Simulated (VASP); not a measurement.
# NbTe2 under changes of volume

One of the cells (29.134 Å³/atom); the others are scaled copies at fixed shape and fractional positions:

```
Te Nb
1.0
     3.74510    0.00000    0.00000
    -1.87255    3.24335    0.00000
     0.00000    0.00000    7.19561
Te Nb
2 1
Cartesian
  0.0000 2.1622 1.8303
  1.8726 1.0811 5.3653
  0.0000 0.0000 0.0000
```

Measurements of this composition are mostly on another form, of space group No. 12.

* Program: VASP 6.6.1
* Functional: PBE
* Potentials or basis: VASP PAW PBE potentials, release 64 (Te, Nb_sv)
* Cutoff: 520 eV
* k mesh: 8 × 8 × 4
* Occupations: fermi-dirac, width 0.05 eV
* Spin: no spin polarisation

| volume (Å³/atom) | energy over the lowest point (meV/atom) | pressure (GPa) | largest force (eV/Å) |
| --- | --- | --- | --- |
| 26.849 | ? | ? | ? |
| 27.421 | 7.00 | 2.9 | 0.595 |
| 27.992 | 0.00 | 1.1 | 0.338 |
| 29.134 | 2.92 | -1.8 | 0.123 |
| 29.706 | 11.70 | -3.0 | 0.329 |
| 30.277 | 24.70 | -4.2 | 0.521 |

Problem. What does the run at 26.849 Å³/atom give?

Solution. Energy over the lowest point 20.50 meV/atom; pressure 4.8 GPa; largest force 0.873 eV/Å.

Worked out: A Birch-Murnaghan fit of order 3 (a polynomial in V^(-2/3)) to the other rows has its minimum at 28.40 Å³/atom with B0 = V·E''(V) = 75 GPa and B' = 4.4 at fixed shape and positions, which overstates the stiffness. It gives 20.54 meV/atom at 26.849 Å³/atom, against the run's 20.50, and -dE/dV = 4.8 GPa, against 4.8.

Energies are extrapolated to zero smearing.

Caveats: this functional lacks dispersion, which binds the layers, so the pressure and a relaxed spacing across them are unreliable.

Time and hardware: 6 timed runs behind this (PBE equation of state; inputs of 3 atoms) took 50 to 61 s of wall time each (median 58 s), on one MPI rank of Intel Xeon Platinum 8488C (Sapphire Rapids). Launch command: `mpirun -np 1 vasp_std > vasp.out`. The hosts were shared with other jobs, which can slow a run.
